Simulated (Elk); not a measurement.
# LuN (Fm-3m) in Elk: further runs

One crystal, LuN, is run at these levels: LDA; tasks: equation of state.

Program: Elk 11.2.3 (patched build). These are calculated values, not measurements. Logs are shortened: lines on timing, memory, paths and dates and some standing lists are left out, and cuts for length are marked.

## (1) The crystal as given

Symmetry: Fm-3m, No. 225, cubic system. The conventional cell has a = 4.766 Å, b = 4.766 Å, c = 4.766 Å, α = 90.00°, β = 90.00°, γ = 90.00°. Around Lu (site symmetry m-3m) lie 6 N at 2.38 Å. N (site symmetry m-3m) has 6 Lu at 2.38 Å as nearest neighbours.

## (2) Equation of state, LDA, 12.72 Å³/atom (volume scaled by 0.94)

File elk.in:

```
tasks
  0

xctype
  3

rgkmax
  10.0

gmaxvr
  20.0

lmaxapw
  10

lmaxo
  8

nrmtscf
  1.5

nxlo
  2

lorbcnd
  .true.

nempty
  8

epspot
  1e-06

epsengy
  1e-05

maxscl
  120

stype
  3

swidth
  0.001837466

tforce
  .true.

sppath
  './'

avec
  0.00000000000 4.41128916553 4.41128916553
  4.41128916553 0.00000000000 4.41128916553
  4.41128916553 4.41128916553 0.00000000000

atoms
  2
  'Lu.in'
  1
  0.0000000000 0.0000000000 0.0000000000   0.000 0.000 0.000
  'N.in'
  1
  0.5000000000 0.5000000000 0.5000000000   0.000 0.000 0.000

ngridk
  10 10 10
```

File Lu.in:

```
 'Lu'                                       : spsymb
 'lutetium'                                 : spname
  -71.0000                                  : spzn
   318945.3298                              : spmass
  0.237356E-06    2.5600    57.8887    700    : rminsp, rmt, rmaxsp, nrmt
  21                                        : nstsp
   1   0   1   2.00000  T                   : nsp, lsp, ksp, occsp, spcore
   2   0   1   2.00000  T
   2   1   1   2.00000  T
   2   1   2   4.00000  T
   3   0   1   2.00000  T
   3   1   1   2.00000  T
   3   1   2   4.00000  T
   3   2   2   4.00000  T
   3   2   3   6.00000  T
   4   0   1   2.00000  T
   4   1   1   2.00000  T
   4   1   2   4.00000  T
   4   2   2   4.00000  T
   4   2   3   6.00000  T
   4   3   3   6.00000  F
   4   3   4   8.00000  F
   5   0   1   2.00000  F
   5   1   1   2.00000  F
   5   1   2   4.00000  F
   5   2   2   1.00000  F
   6   0   1   2.00000  F
   1                                        : apword
    0.1500   0  F                           : apwe0, apwdm, apwve
   0                                        : nlx
   7                                        : nlorb
   0   2                                    : lorbl, lorbord
    0.1500   0  F                           : lorbe0, lorbdm, lorbve
    0.1500   1  F
   1   2                                    : lorbl, lorbord
    0.1500   0  F                           : lorbe0, lorbdm, lorbve
    0.1500   1  F
   2   2                                    : lorbl, lorbord
    0.1500   0  F                           : lorbe0, lorbdm, lorbve
    0.1500   1  F
   3   2                                    : lorbl, lorbord
    0.1500   0  F                           : lorbe0, lorbdm, lorbve
    0.1500   1  F
   3   2                                    : lorbl, lorbord
    0.1500   0  F                           : lorbe0, lorbdm, lorbve
   -0.3291   0  T
   0   2                                    : lorbl, lorbord
    0.1500   0  F                           : lorbe0, lorbdm, lorbve
   -2.2383   0  T
   1   2                                    : lorbl, lorbord
    0.1500   0  F                           : lorbe0, lorbdm, lorbve
   -1.0908   0  T
```

File N.in:

```
 'N'                                        : spsymb
 'nitrogen'                                 : spname
  -7.00000                                  : spzn
   25532.65216                              : spmass
  0.755929E-06    1.6500    34.9411    300    : rminsp, rmt, rmaxsp, nrmt
   4                                        : nstsp
   1   0   1   2.00000  T                   : nsp, lsp, ksp, occsp, spcore
   2   0   1   2.00000  F
   2   1   1   1.00000  F
   2   1   2   2.00000  F
   1                                        : apword
    0.1500   0  F                           : apwe0, apwdm, apwve
   0                                        : nlx
   3                                        : nlorb
   0   2                                    : lorbl, lorbord
    0.1500   0  F                           : lorbe0, lorbdm, lorbve
    0.1500   1  F
   1   2                                    : lorbl, lorbord
    0.1500   0  F                           : lorbe0, lorbdm, lorbve
    0.1500   1  F
   0   2                                    : lorbl, lorbord
    0.1500   0  F                           : lorbe0, lorbdm, lorbve
   -0.6770   0  T
```

Potentials or basis: APW+lo converged.

Command:

```sh
$ OMP_NUM_THREADS=2 elk
```

INFO.OUT:

```text
┌─────────────────────────┐
│ Elk code version 11.2.3 │
└─────────────────────────┘

All units are atomic (Hartree, Bohr, etc.)

┌─────────────────────────────────────────────────┐
│ Ground-state run starting from atomic densities │
└─────────────────────────────────────────────────┘

Lattice vectors :
   0.000000000       4.411289166       4.411289166
   4.411289166       0.000000000       4.411289166
   4.411289166       4.411289166       0.000000000

Reciprocal lattice vectors :
 -0.7121710991      0.7121710991      0.7121710991
  0.7121710991     -0.7121710991      0.7121710991
  0.7121710991      0.7121710991     -0.7121710991

Unit cell volume      :    171.6827169
Brillouin zone volume :    1.444817614

Muffin-tin inner radius fraction :   0.1000000000E-01

Nuclei treated as point charges

Species : 1 (Lu)
 parameters loaded from : Lu.in
 name : lutetium
 nuclear charge    :   -71.00000000
 electronic charge :    71.00000000
 atomic mass :    318945.3298
 muffin-tin radius :    2.560000000
 number of radial points in muffin-tin :   1049
 inner part over the whole radius :   0.9960553433E-02
 number on inner part of muffin-tin    :    758
 approximate nuclear radius :   0.9954169502E-04
 number of mesh points to nuclear radius :    408
 atomic positions (lattice), magnetic fields (Cartesian) :
  1 :   0.00000000  0.00000000  0.00000000    0.00000000  0.00000000  0.00000000

Species : 2 (N)
 parameters loaded from : N.in
 name : nitrogen
 nuclear charge    :   -7.000000000
 electronic charge :    7.000000000
 atomic mass :    25532.65216
 muffin-tin radius :    1.650000000
 number of radial points in muffin-tin :    449
 inner part over the whole radius :   0.9842791953E-02
 number on inner part of muffin-tin    :    311
 approximate nuclear radius :   0.4939692610E-04
 number of mesh points to nuclear radius :    138
 atomic positions (lattice), magnetic fields (Cartesian) :
  1 :   0.50000000  0.50000000  0.50000000    0.00000000  0.00000000  0.00000000

Total number of atoms per unit cell :    2
Total muffin-tin volume :    89.09280724
 ratio of muffin-tin to unit cell volume :   0.5189387077

Spin treatment :
 spin-unpolarised

Number of Bravais lattice symmetries :   48
Number of crystal symmetries         :   48
Crystal has inversion symmetry
Real symmetric eigensolver will be used

k-point grid :     10    10    10
k-point offset :    0.000000000       0.000000000       0.000000000
k-point set is reduced with full crystal symmetry group
Total number of k-points :       47

Muffin-tin radius times maximum |G+k| :    10.00000000
 using average radius
Maximum |G+k| for APW functions       :    4.750593824
Maximum (1/2)|G+k|²                   :    11.28407084
Maximum |G| for potential and density :    20.00000000
Constant for pseudocharge density :   13
 order of it for each species :   20  20
 order of it for pair densities of each species (exact exchange by exxq0 0: 22) :   20  12
Radial integration step length :    1

G-vector grid sizes :     40    40    40
Number of G-vectors :    23289

Maximum angular momentum used for
 APW functions            :   10
 outer part of muffin-tin :    8
 inner part of muffin-tin :    2

Total nuclear charge    :   -78.00000000
Total core charge       :    48.00000000
Total valence charge    :    30.00000000
Total excess charge     :    0.000000000
Total electronic charge :    78.00000000

Effective Wigner radius, rₛ :   0.8069521601

Number of empty states         :     16
Total number of valence states :     32
Total number of core states    :     48

Conduction state local-orbitals added automatically
Third-order local-orbitals added for an l without core states : F
Total number of local-orbitals :    226

Exchange-correlation functional :      3     0     0
 Perdew-Wang/Ceperley-Alder, Phys. Rev. B 45, 13244 (1992)
 gradient requirement :    0
 local density approximation (LDA)

Smearing type :    3
[... 16 lines left out ...]

Energies :
 Fermi                       :     0.20011762961856
 sum of occupied eigenvalues :     -8931.2219323732
 electron kinetic            :      16287.010700321
 core electron kinetic       :      15790.673217969
 Coulomb                     :     -30614.315362217
 Coulomb potential           :     -24830.720989188
 nuclear-nuclear             :     -1383.9572474455
 electron-nuclear            :     -33653.871147199
 Madelung                    :     -18198.954867623
 xc potential                :     -387.51164350570
 exchange                    :     -292.03650126337
 correlation                 :     -7.7861127017336
 electron entropic           :    -0.15244791283640E-05
 total energy                :     -14627.127277386

Density of states at Fermi energy :   0.6040060152E-01
 (states/Hartree/unit cell)

Estimated indirect band gap :   0.1955182519E-01
 from k-point 1 to k-point 31
Estimated direct band gap   :   0.2714724291E-01
 at k-point 31

Charges :
 core                        :    48.00000000
 valence                     :    30.00000000
 interstitial                :    2.500128068
 muffin-tins (core leakage)
  species : 1 (Lu)
   atom 1                    :    68.63556266     (  0.3113641483E-05)
  species : 2 (N)
   atom 1                    :    6.864309270     (  0.7812843905E-07)
 total in muffin-tins        :    75.49987193
 total calculated charge     :    77.99958253
 total charge                :    78.00000000
 error                       :   0.4174698859E-03

┌─────────────────┐
│ Loop number : 2 │
└─────────────────┘

Energies :
 Fermi                       :     0.20047722832753
 sum of occupied eigenvalues :     -8931.3086618195
 electron kinetic            :      16286.894406322
 core electron kinetic       :      15790.403947800
 Coulomb                     :     -30614.750848127
 Coulomb potential           :     -24830.198509708
 nuclear-nuclear             :     -1383.9572474455
 electron-nuclear            :     -33655.261549391
 Madelung                    :     -18199.651593273
 xc potential                :     -388.00455843263
 exchange                    :     -292.05201837957
 correlation                 :     -7.7862081045966
 electron entropic           :    -0.10045261982509E-05
 total energy                :     -14627.694669294

Density of states at Fermi energy :   0.3809989936E-01
 (states/Hartree/unit cell)

Estimated indirect band gap :   0.2102815561E-01
 from k-point 1 to k-point 31
Estimated direct band gap   :   0.2910571401E-01
 at k-point 31

Charges :
 core                        :    48.00000000
 valence                     :    30.00000000
 interstitial                :    2.507895878
 muffin-tins (core leakage)
  species : 1 (Lu)
   atom 1                    :    68.64993404     (  0.3101719663E-05)
  species : 2 (N)
   atom 1                    :    6.842170085     (  0.7998276796E-07)
 total in muffin-tins        :    75.49210412
 total calculated charge     :    77.99958634
 total charge                :    78.00000000
 error                       :   0.4136595367E-03

RMS change in Kohn-Sham potential (target) :   0.3151786585     (  0.1000000000E-05)
Absolute change in total energy (target)   :   0.5673919082     (  0.1000000000E-04)

[... 14 loops left out; their totals and residuals stand in TOTENERGY.OUT and RMSDVS.OUT ...]

┌──────────────────┐
│ Loop number : 17 │
└──────────────────┘

Energies :
 Fermi                       :     0.38430310630198
 sum of occupied eigenvalues :     -8921.8755574237
 electron kinetic            :      16294.781188235
 core electron kinetic       :      15791.570700721
 Coulomb                     :     -30621.653693222
 Coulomb potential           :     -24818.561903858
 nuclear-nuclear             :     -1383.9572474455
 electron-nuclear            :     -33680.902373060
 Madelung                    :     -18212.372741293
 xc potential                :     -398.09484180052
 exchange                    :     -292.20703642422
 correlation                 :     -7.7827188873686
 electron entropic           :    -0.42780765292337E-04
 total energy                :     -14626.862303079

Density of states at Fermi energy :    3.985994105
 (states/Hartree/unit cell)

Estimated indirect band gap :   0.3072327439E-02
 from k-point 7 to k-point 28
Estimated direct band gap   :   0.1825179030E-01
 at k-point 28

Charges :
 core                        :    48.00000000
 valence                     :    30.00000000
 interstitial                :    2.794261560
 muffin-tins (core leakage)
  species : 1 (Lu)
   atom 1                    :    69.11971824     (  0.2850141023E-05)
  species : 2 (N)
   atom 1                    :    6.086020199     (  0.9689558311E-07)
 total in muffin-tins        :    75.20573844
 total calculated charge     :    77.99971601
 total charge                :    78.00000000
 error                       :   0.2839855621E-03

RMS change in Kohn-Sham potential (target) :   0.3067464228E-07 (  0.1000000000E-05)
Absolute change in total energy (target)   :   0.4160039680E-05 (  0.1000000000E-04)

Convergence targets achieved

┌──────────────────┐
│ Loop number : 18 │
└──────────────────┘

Energies :
 Fermi                       :     0.38430310025282
 sum of occupied eigenvalues :     -8921.8755572267
 electron kinetic            :      16294.781189484
 core electron kinetic       :      15791.570701761
 Coulomb                     :     -30621.653692383
 Coulomb potential           :     -24818.561904124
 nuclear-nuclear             :     -1383.9572474455
 electron-nuclear            :     -33680.902371167
 Madelung                    :     -18212.372740321
 xc potential                :     -398.09484258712
 exchange                    :     -292.20703639261
 correlation                 :     -7.7827188866035
 electron entropic           :    -0.42780750122166E-04
 total energy                :     -14626.862300959

Density of states at Fermi energy :    3.985992268
 (states/Hartree/unit cell)

Estimated indirect band gap :   0.3072332262E-02
 from k-point 7 to k-point 28
Estimated direct band gap   :   0.1825179477E-01
 at k-point 28

Charges :
 core                        :    48.00000000
 valence                     :    30.00000000
 interstitial                :    2.794261566
 muffin-tins (core leakage)
  species : 1 (Lu)
   atom 1                    :    69.11971823     (  0.2850140895E-05)
  species : 2 (N)
   atom 1                    :    6.086020202     (  0.9689566660E-07)
 total in muffin-tins        :    75.20573843
 total calculated charge     :    77.99971601
 total charge                :    78.00000000
 error                       :   0.2839855728E-03

┌──────────────────────────────┐
│ Self-consistent loop stopped │
└──────────────────────────────┘

Wrote STATE.OUT

Forces :
 species :    1 (Lu)
  atom :    1
   Hellmann-Feynman          :     0.00000000   -0.00000000    0.00000000
   IBS                       :    -0.00000000    0.00000000   -0.00000000
   total force               :     0.00000000   -0.00000000    0.00000000
   total magnitude           :     0.00000000
 species :    2 (N)
  atom :    1
   Hellmann-Feynman          :     0.00000000   -0.00000000    0.00000000
   IBS                       :    -0.00000000    0.00000000   -0.00000000
   total force               :    -0.00000000    0.00000000   -0.00000000
   total magnitude           :     0.00000000
```

It took 46 s on 2 threads of Arm Neoverse V2, shared host; peak memory 0.16 GiB.

What came out:

```yaml
Free_energy: -398017.1996 eV
Band_gap_on_the_k_mesh: none (metal or under the smearing width)
Density_of_states_at_the_Fermi_level: 0.15 states/eV per cell
```

## (3) Equation of state, LDA, 12.99 Å³/atom (volume scaled by 0.96)

Changes to elk.in since step 2:

```diff
@@ -52,5 +52,5 @@
 avec
-  0.00000000000 4.41128916553 4.41128916553
-  4.41128916553 0.00000000000 4.41128916553
-  4.41128916553 4.41128916553 0.00000000000
+  0.00000000000 4.44235560577 4.44235560577
+  4.44235560577 0.00000000000 4.44235560577
+  4.44235560577 4.44235560577 0.00000000000
```

Lu.in is that of step 2.

N.in is that of step 2.

Potentials or basis: APW+lo converged.

Command:

```sh
$ OMP_NUM_THREADS=2 elk
```

It took 47 s on 2 threads of Arm Neoverse V2, shared host; peak memory 0.16 GiB.

The run converged. Its results:

```
Free energy                          : -398017.1872 eV
Band gap on the k mesh               : none (metal or under the smearing width)
Density of states at the Fermi level : 0.11 states/eV per cell
```

## (4) Equation of state, LDA, 13.26 Å³/atom (volume scaled by 0.98)

Changes to elk.in since step 3:

```diff
@@ -52,5 +52,5 @@
 avec
-  0.00000000000 4.44235560577 4.44235560577
-  4.44235560577 0.00000000000 4.44235560577
-  4.44235560577 4.44235560577 0.00000000000
+  0.00000000000 4.47299350904 4.47299350904
+  4.47299350904 0.00000000000 4.47299350904
+  4.47299350904 4.47299350904 0.00000000000
```

Lu.in is that of step 3.

N.in is that of step 3.

Command:

```sh
$ OMP_NUM_THREADS=2 elk
```

Wall time 48 s (2 threads of Arm Neoverse V2, shared host); peak memory 0.17 GiB.

Results (log left out):

```yaml
Free_energy: -398017.1625 eV
Band_gap_on_the_k_mesh: none (metal or under the smearing width)
Density_of_states_at_the_Fermi_level: 0.07 states/eV per cell
```

## (5) Equation of state, LDA, 13.53 Å³/atom

Changes to elk.in since step 4:

```diff
@@ -52,5 +52,5 @@
 avec
-  0.00000000000 4.47299350904 4.47299350904
-  4.47299350904 0.00000000000 4.47299350904
-  4.47299350904 4.47299350904 0.00000000000
+  0.00000000000 4.50321735498 4.50321735498
+  4.50321735498 0.00000000000 4.50321735498
+  4.50321735498 4.50321735498 0.00000000000
```

Lu.in is that of step 4.

N.in is that of step 4.

Command:

```sh
$ OMP_NUM_THREADS=2 elk
```

Run time: 50 s. Hardware: 2 threads of Arm Neoverse V2, shared host; peak memory 0.17 GiB.

It converged, with:

```yaml
Free_energy: -398017.1268 eV
Band_gap_on_the_k_mesh: none (metal or under the smearing width)
Density_of_states_at_the_Fermi_level: 0.06 states/eV per cell
```

## (6) Equation of state, LDA, 13.80 Å³/atom (volume scaled by 1.02)

Changes to elk.in since step 5:

```diff
@@ -52,5 +52,5 @@
 avec
-  0.00000000000 4.50321735498 4.50321735498
-  4.50321735498 0.00000000000 4.50321735498
-  4.50321735498 4.50321735498 0.00000000000
+  0.00000000000 4.53304085565 4.53304085565
+  4.53304085565 0.00000000000 4.53304085565
+  4.53304085565 4.53304085565 0.00000000000
```

Lu.in is that of step 5.

N.in is that of step 5.

Potentials or basis: APW+lo converged.

Command:

```sh
$ OMP_NUM_THREADS=2 elk
```

Wall time 51 s (2 threads of Arm Neoverse V2, shared host); peak memory 0.17 GiB.

It converged, with:

| Quantity | Value |
| --- | --- |
| Free energy | -398017.0812 eV |
| Band gap on the k mesh | none (metal or under the smearing width) |
| Density of states at the Fermi level | 0.06 states/eV per cell |

## (7) Equation of state, LDA, 14.07 Å³/atom (volume scaled by 1.04)

Changes to elk.in since step 6:

```diff
@@ -52,5 +52,5 @@
 avec
-  0.00000000000 4.53304085565 4.53304085565
-  4.53304085565 0.00000000000 4.53304085565
-  4.53304085565 4.53304085565 0.00000000000
+  0.00000000000 4.56247701064 4.56247701064
+  4.56247701064 0.00000000000 4.56247701064
+  4.56247701064 4.56247701064 0.00000000000
```

Lu.in is that of step 6.

N.in is that of step 6.

Command:

```sh
$ OMP_NUM_THREADS=2 elk
```

Wall time 51 s (2 threads of Arm Neoverse V2, shared host); peak memory 0.17 GiB.

Results (log left out):

| Property | Result |
| --- | --- |
| Free energy | -398017.0266 eV |
| Band gap on the k mesh | none (metal or under the smearing width) |
| Density of states at the Fermi level | 0.07 states/eV per cell |

## (8) Equation of state, LDA, 14.34 Å³/atom (volume scaled by 1.06)

Changes to elk.in since step 7:

```diff
@@ -52,5 +52,5 @@
 avec
-  0.00000000000 4.56247701064 4.56247701064
-  4.56247701064 0.00000000000 4.56247701064
-  4.56247701064 4.56247701064 0.00000000000
+  0.00000000000 4.59153815723 4.59153815723
+  4.59153815723 0.00000000000 4.59153815723
+  4.59153815723 4.59153815723 0.00000000000
```

Lu.in is that of step 7.

N.in is that of step 7.

Command:

```sh
$ OMP_NUM_THREADS=2 elk
```

Run time: 50 s. Hardware: 2 threads of Arm Neoverse V2, shared host; peak memory 0.17 GiB.

It converged, with:

| Item | Value |
| --- | --- |
| Free energy | -398016.9641 eV |
| Band gap on the k mesh | none (metal or under the smearing width) |
| Density of states at the Fermi level | 0.07 states/eV per cell |

## (9) Equation of state, LDA

Potentials or basis: APW+lo converged.

No new run: the results of the series are fitted here.

What came out:

| Quantity | Value |
| --- | --- |
| Equilibrium volume | 12.61 Å³/atom (rough: see the caveat) |
| Bulk modulus | 198 GPa (rough) |

Energy against volume, from the lowest point:
```csv
volume (Å³/atom),energy (meV/atom)
12.720,0.00
12.991,6.20
13.262,18.55
13.532,36.42
13.803,59.24
14.074,86.51
14.344,117.75
```

Caveat: the minimum lies near or beyond the end of the volumes run. The run has no spin-orbit coupling, so splittings on Lu are missing.
